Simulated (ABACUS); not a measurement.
Input of an ABACUS 3.10.1 run:

INPUT

```
INPUT_PARAMETERS
suffix              SnS2
calculation         scf
basis_type          pw
pseudo_dir          ./
symmetry            1
dft_functional      pbe
ecutwfc             73
pseudo_rcut         10
nspin               1
nbands              23
ks_solver           dav
smearing_method     fd
smearing_sigma      0.00367493
scf_thr             1e-08
scf_nmax            100
mixing_type         broyden
mixing_beta         0.7
cal_force           1
cal_stress          1
out_chg             1
kpar                4
```

The input STRU:

```
ATOMIC_SPECIES
Sn 118.7100 Sn.upf
S 32.0600 S.upf

LATTICE_CONSTANT
6.8767133675

LATTICE_VECTORS
1.0000000000 0.0000000000 0.0000000000
-0.5000000000 0.8660254038 0.0000000000
0.0000000000 0.0000000000 1.6125309151

ATOMIC_POSITIONS
Cartesian

Sn
0.0
1
0.0000000000 0.0000000000 0.0000000000 1 1 1

S
0.0
2
0.5000000000 0.2886751346 1.2093981863 1 1 1
-0.0000000001 0.5773502692 0.4031327288 1 1 1
```

KPT

```
K_POINTS
0
Gamma
6 6 4 0 0 0
```

Potentials or basis: PseudoDojo NC SR 0.5 PBE standard, plane waves.

Run with:

```sh
$ OMP_NUM_THREADS=1 mpirun -np 4 abacus > log
```

Problem. Estimate the band gap on the k mesh.

Solution. 1.45 eV, indirect (least direct gap 1.94 eV).

Problem. Estimate the largest force.

Solution. 0.282 eV/Å.

Problem. What does it give for the pressure?

Solution. 4.6 GPa.

Forces on the atoms (eV/Å):
```
Sn   0.000  0.000  0.000
S    0.000  0.000 -0.282
S    0.000  0.000  0.282
```

Caveat: spin-orbit coupling is left out, which moves the levels of the heavy elements; this functional lacks dispersion, which binds the layers, so the pressure and a relaxed spacing across them are unreliable. A k mesh can miss the band edges.

Time and hardware: the PBE band structure behind this (3 atoms in its input) needed 18 s (wall time) on 4 MPI ranks of Intel Xeon Platinum 8375C (Ice Lake). The host was shared with other jobs, which can slow a run.
